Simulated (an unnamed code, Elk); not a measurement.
## ZrS2 at several volumes, all electrons

```
CELL_PARAMETERS angstrom
3.63000 0.00000 0.00000
-1.81500 3.14367 0.00000
0.00000 0.00000 5.85000
ATOMIC_POSITIONS crystal
Zr 0.00000 0.00000 0.00000
S 0.33333 0.66667 0.24920
S 0.66667 0.33333 0.75080
```

Atom numbers follow the list: Zr1, S2, S3.

The conventional cell has a = 3.630 Å, b = 3.630 Å, c = 5.850 Å, α = 90.00°, β = 90.00°, γ = 120.00°. Zr (atom 1) has 6 S at 2.55 Å as nearest neighbours. S (atom 2) has 3 Zr at 2.55 Å as nearest neighbours.

The cell is COD entry 5910006, as deposited and not checked against the literature; nothing was relaxed.

These are results of Elk 11.2.3 with local patches, DFT, PBE, all-electron APW+lo, Dirac cores, scalar-relativistic bands, not measurements.

Settings: a Γ-centred 9×9×5 k mesh, Fermi–Dirac smearing of 0.0136 eV, R·Kmax = 8 on the mean sphere radius, lmax = 10, no spin polarisation; local orbitals for empty d or f shells were added to the species files; the unnamed code's LAPW agrees with Elk's plain run of this crystal within 0.15 eV in the gap (where the two part, Elk's levels and gaps are left out).

Sphere radii are held at Zr 2.40, S 2.03 bohr in all runs.

```csv
run,gap on the k mesh (eV),sphere charge Zr1 (e),Vzz Zr1 (10²¹ V/m²),sphere charge S2 (e),Vzz S2 (10²¹ V/m²)
V/V(cell) = 0.94,0.77,37.493,?,14.083,0.35
V/V(cell) = 0.96,0.79,37.458,-1.70,14.070,0.29
V/V(cell) = 0.98,0.82,37.426,-1.57,14.057,0.23
V/V(cell) = 0.99,0.83,37.411,-1.51,14.051,0.21
V/V(cell) = 1,0.84,37.396,?,14.046,0.18
V/V(cell) = 1.01,0.85,37.382,-1.39,14.040,0.16
V/V(cell) = 1.02,0.86,37.368,?,14.034,0.14
V/V(cell) = 1.04,0.87,37.341,-1.23,14.023,0.09
V/V(cell) = 1.06,0.88,37.317,-1.12,14.013,0.06
```

Problem. Fill in "Vzz Zr1 (10²¹ V/m²)" for the row "V/V(cell) = 1".

Solution. -1.45.

Problem. What belongs in the row "V/V(cell) = 0.94", column "Vzz Zr1 (10²¹ V/m²)"?

Solution. -1.83.

Problem. Fill in "Vzz Zr1 (10²¹ V/m²)" for the row "V/V(cell) = 1.02".

Solution. -1.34.

Wall-clock with 3 atoms in the input: unnamed code, 60 s, on one thread. Time covers all that its run computed. The hosts were shared with other jobs. The unnamed code was a development build.
